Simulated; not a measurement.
All numbers below come from DFT PBE, scalar-relativistic, plane waves, PAW. All cells share a 420 eV cutoff and Γ-centred k meshes spaced at most about 0.3 Å⁻¹ (about 0.25 or finer for metals, 2π included). Spin is collinear in cells that carry moments; the others ran without spin or lost their moments.

Temperature and zero-point effects are left out.

Two relaxed structures of Cr₂CoO₄:

A. (no moments)

```yaml
crystal:
  lattice:
    - [4.37909, 0.00000, 0.00000]
    - [0.00000, 4.37909, 0.00000]
    - [0.00000, 0.00000, 4.18600]
  atoms:
    - { symbol: Cr, position: [0.00000, 0.50000, 0.50000] }
    - { symbol: Cr, position: [0.50000, 0.00000, 0.50000] }
    - { symbol: Co, position: [0.00000, 0.00000, 0.00000] }
    - { symbol: O, position: [0.75568, 0.75568, 0.27649] }
    - { symbol: O, position: [0.24432, 0.75568, 0.72351] }
    - { symbol: O, position: [0.24432, 0.24432, 0.27649] }
    - { symbol: O, position: [0.75568, 0.24432, 0.72351] }
```

B. (opposed moments near 2.0 μB on the magnetic atoms, averaged by element; signs in the order of the file + + − 0 0 0 0)

```yaml
crystal:
  lattice:
    - [4.55411, 0.00000, 0.00000]
    - [0.00000, 4.55411, 0.00000]
    - [0.00000, 0.00000, 4.13649]
  atoms:
    - { symbol: Cr, position: [0.00000, 0.50000, 0.50000] }
    - { symbol: Cr, position: [0.50000, 0.00000, 0.50000] }
    - { symbol: Co, position: [0.00000, 0.00000, 0.00000] }
    - { symbol: O, position: [0.75848, 0.75848, 0.27616] }
    - { symbol: O, position: [0.24152, 0.75848, 0.72384] }
    - { symbol: O, position: [0.24152, 0.24152, 0.27616] }
    - { symbol: O, position: [0.75848, 0.24152, 0.72384] }
```

Problem. Which magnetic state is lower, and by how much?

Solution. B is lower, by 155 meV/atom. The two are one arrangement of atoms in two magnetic states, so this is the energy between those states, with the strain that each brings. A has space group P-42m (No. 111), 11.5 Å³/atom and no gap on its mesh; B has space group P-42m (No. 111), 12.3 Å³/atom and no gap. The lower one is the more open, so pressure narrows the difference. In A, around Cr lie 4 O at 1.81 Å; Co is surrounded by 4 O at 1.90 Å; O has 2 Cr at 1.81 Å and 1 Co at 1.90 Å. In B, Cr has 4 O at 1.86 Å; around Co lie 4 O at 1.93 Å; around O lie 2 Cr at 1.86 Å and 1 Co at 1.93 Å. Both come from invented guesses. The lowest form computed isn't among them: it has the spinel type, space group Fd-3m (No. 227), 10.4 Å³/atom, is reached from a cell as deposited in COD and lies 251 meV/atom below the best shown.

In such compounds of Co and Cr a zero gap at this level may well be an artefact, since no Hubbard U is applied. In P-42m at 11.5 Å³/atom an odd number of electrons in the primitive cell allows no gap without spin; a larger cell or a magnetic state could open one. The magnetic state reached may not be the lowest.
